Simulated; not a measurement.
ZnS: one atom moved over a plane

All numbers below come from an electronic-structure code, DFT r2SCAN, scalar-relativistic, plane waves, PAW. The runs took a 500 eV cutoff, a Γ-centred 8×8×8 mesh and Gaussian smearing (0.05 eV). No spin polarisation. Energies are free energies at this smearing, counted from the undisturbed cell; pressure is positive in compression.

The starting cell (as given, not relaxed at this level; it stands at -0.9 GPa):

```
CELL_PARAMETERS angstrom
0.00000 2.70465 2.70465
2.70465 0.00000 2.70465
2.70465 2.70465 0.00000
ATOMIC_POSITIONS crystal
Zn 0.00000 0.00000 0.00000
S 0.75000 0.75000 0.75000
```

Atom 1 (Zn) is moved by p along (0.707, 0.707, 0.000) and q along (0.000, 0.000, 1.000) (Å), all else fixed. Points are written (p, q).

p was sampled at -0.450, -0.225, 0.000, 0.225, 0.450 and q at -0.450, -0.225, 0.000, 0.225, 0.450.

Task: Where on the computed points is the energy highest, and how high?

Result: At (-0.450, -0.450), (0.450, -0.450): 3.16 eV/cell.

Task: Away from (0, 0), which computed point is lowest?

Result: (0.000, -0.225), (0.000, 0.225): 0.14 eV/cell.

The map, in eV/cell:

| p \ q | -0.450 | -0.225 | 0.000 | 0.225 | 0.450 |
| --- | --- | --- | --- | --- | --- |
| -0.450 | 3.16 | 1.58 | 0.67 | 0.35 | 0.47 |
| -0.225 | 1.11 | 0.46 | 0.15 | 0.18 | 0.51 |
| 0.000 | 0.54 | 0.14 | 0.00 | 0.14 | 0.54 |
| 0.225 | 1.11 | 0.46 | 0.15 | 0.18 | 0.51 |
| 0.450 | 3.16 | 1.58 | 0.67 | 0.35 | 0.47 |

Timing: 13 of the runs behind this (r2SCAN single point; inputs of 2 atoms) took 5.2 to 27 s of wall time each (median 20 s), on one thread of Arm Neoverse V1. Launch command: `dft run input.yaml --threads 1 --pin off --max-ram 2560MiB --backend cpu --events-out ev --progress --plain --runs-dir out`. The hosts were shared with other jobs. The program was a development build.
